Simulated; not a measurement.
**Defect calculation, host GaN**

Computed with an electronic-structure code, DFT PBE, scalar-relativistic, plane waves, PAW. Settings: 420 eV cutoff, 3×3×3 k-mesh, Gaussian smearing of 0.01 eV, collinear spin in charge 0 alone.

Host crystal, relaxed:

```xyz
4
Lattice="3.2184 0.0000 0.0000 -1.6092 2.7872 0.0000 0.0000 0.0000 5.2432" Properties=species:S:1:pos:R:3 pbc="T T T"
Ga    1.6092    0.9291    2.6170
Ga    0.0000    1.8581    5.2386
N     1.6092    0.9291    4.5923
N     0.0000    1.8581    1.9707
```

Supercell of 16 atoms, rows in host cell vectors: 0 0 1; 2 2 0; -2 0 0. Atoms relax at the host's cell from a start displaced at random by 0.06 Å near the defect, so other minima may exist. The cell is small, so energies carry finite-size errors of tenths of an eV. The host's Kohn–Sham gap is 1.71 eV. Atoms are taken from and returned to the elements' standard states. Charged cells are corrected for image charges with the computed static dielectric tensor (mean 10.9) and aligned with the host's potential at far atoms (alignment terms reach 0.20 eV; the program doubts the alignment in some charges, where it is up to 0.20 eV). No band-filling term is added, and the Fermi level counts from the host's valence band top.

Starting moments were lost in some runs.

The defect is a foreign atom on a Ga site at (0.667, 0.333, 0.499) of the host cell.

```json
{"charge": "0", "E_f at the valence band top (eV)": "2.25", "over the neutral state (eV)": "0.00", "moment (μB)": "0.04", "largest move (Å)": "0.06", "atoms near the site": "1 N at 2.00 Å, 3 N at 2.02 Å"}
{"charge": "-1", "E_f at the valence band top (eV)": "2.77", "over the neutral state (eV)": "0.51", "moment (μB)": "0.00", "largest move (Å)": "0.08", "atoms near the site": "3 N at 2.02 Å, 1 N at 2.04 Å"}
```

Among the charges computed the stable one is 0 at the valence band top, changing to -1 at 0.51 eV. In charge 0 the cell has partly filled bands: a level of the defect may be part filled, the carrier may sit in the host's bands, or levels may cross between the k points, so transitions that involve it are doubtful.

**Question.** Which element is it? Judge by the nearest distance in charge 0 and covalent radii.
A. Re
B. Ba
C. Zn
D. P
E. Na

**Answer.** C. The nearest neighbour is N at 2.00 Å, and the summed covalent radii with N are 2.86 Å for Ba, 2.37 Å for Na, 1.78 Å for P, 2.22 Å for Re, 1.93 Å for Zn, so Zn fits best. Bonds can miss such sums by a tenth of an ångström or more.

Cost: 3 runs of about 19 core-minutes in all, on AMD EPYC (Zen 3) (shared hosts).